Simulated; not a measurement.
# TaRu: the effect of functional

TaRu:

```
Ta Ru
1.0
     1.62035   -2.29381    0.00000
     1.62035    2.29381    0.00000
     0.00000    0.00000    4.07745
Ta Ru
1 1
Cartesian
  1.6204 0.0000 2.0387
  0.0000 0.0000 0.0000
```

The cell comes from a database or a generator and needn't be the stable form of this composition.

The cell isn't the ideal one: volume scaled by 0.94.

Alike in all runs:

```yaml
Program: an electronic-structure code
Task: single point
Potentials_or_basis: all-electron LAPW, scalar-relativistic
Basis_error_allowed: 0.001 eV/atom
k_mesh: 10 × 10 × 7
Occupations: fermi-dirac, width 0.05 eV
Spin: no spin polarisation
```

| functional | cutoff | pressure (GPa) |
| --- | --- | --- |
| LDA | 310 eV (chosen from the basis error) | 1.4 |
| PBEsol | 311 eV (chosen from the basis error) | 7.2 |
| r2SCAN | 311 eV (chosen from the basis error) | ? |

What does the run with functional r2SCAN give?

Pressure 11.5 GPa.

Runs at the PBE level aren't shown here.

Wall time of the runs with 2 atoms in the input: PBEsol single point, 59 s; LDA single point, 77 s; r2SCAN single point, 88 s. They ran on one thread of Intel Xeon Platinum 8259CL (Skylake/Cascade Lake). This isn't a like-for-like benchmark. The hosts were shared, and the program was a development build.
